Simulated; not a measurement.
# TlCl on a mismatched substrate

Computed with DFT PBE, scalar-relativistic, plane waves, PAW. Run with 420 eV cutoff, 6×6×4 k-mesh, Gaussian smearing of 0.02 eV, no spin polarisation.

Starting point, cell and atoms relaxed:

```
CELL_PARAMETERS angstrom
3.26448 3.26448 0.00000
-3.26448 3.26448 0.00000
0.00000 0.00000 6.52896
ATOMIC_POSITIONS crystal
Tl 0.00000 0.00000 0.00000
Tl 0.50000 0.50000 0.50000
Cl 0.50000 0.50000 0.00000
Cl 0.00000 0.00000 0.50000
```

The a-b plane is strained alike in both directions, as on a substrate, while c and the atoms relax within the symmetry that the strain leaves. Stress is positive in compression; energies are free energies at the smearing used, per atom.

Spin–orbit coupling is left out, which can shift energies with elements as heavy as these.

| strain (%) | c (Å) | σ in plane (GPa) | ΔE (meV/atom) |
| --- | --- | --- | --- |
| -3.0 | 6.6451 | 1.58 | 9.54 |
| -2.0 | 6.6073 | 0.98 | 4.08 |
| -1.0 | 6.5681 | 0.46 | 1.00 |
| +0.0 | 6.5290 | 0.03 | 0.00 |
| +1.0 | 6.5056 | -0.37 | 0.79 |
| +2.0 | 6.4755 | -0.69 | 3.12 |
| +3.0 | 6.4468 | -0.96 | 6.78 |

Get the biaxial modulus twice, from the stresses and from the energies of the innermost pair.

From stress: M = −Δσ/Δε = (0.46 − (-0.37)) / 0.020 = 41 GPa. Two in-plane directions each store σε/2, so the energy density is Mε²: M = (mean ΔE)/(V ε²) = 0.89 meV / (34.789 Å³ × 0.010²) × 0.16022 GPa Å³/meV = 41 GPa. The two agree.

How well does Mε², with M from the stresses, predict the outermost points?

8.1 meV predicted against 9.5 computed at -3.0 %; 8.1 meV predicted against 6.8 computed at +3.0 %. Compression costs more than stretching, the usual sign of bonds that stiffen as they shorten.

How does c respond, and up to what thickness can a film with 1 % or 2 % misfit stay coherent on a thick substrate?

c answers with ε_c = −0.48 ε. In an isotropic solid that ratio is 2ν/(1 − ν), so ν = r/(2 + r) = 0.19. A film of thickness h stores Mε²h per area, 4.1 mJ/m² per nm at 1 %. The Matthews–Blakeslee balance for pure edge misfit dislocations, h = b/(8πf(1 + ν)) × (ln(h/b) + 1), with b taken as the in-plane vector a = 4.62 Å, solved by iteration, gives 5.3 nm at f = 1 % and 1.8 nm at 2 %. This is an isotropic estimate in which the moduli cancel; the real Burgers vector, glide system, anisotropy and slow kinetics can shift it by a factor of a few, mostly upward.

This rock-salt form isn't the usual stable structure of the compound.

Timing: 14 of the runs behind this (inputs of 4 atoms) needed 3.7 to 11 s of wall time each (median 4.8 s), on one thread (processor not recorded). For example: PBE single point, 3.7 s; PBE cell relaxation (6 runs), 3.7 to 7.2 s each. Each time covers all that its run computed. The program was a development build.
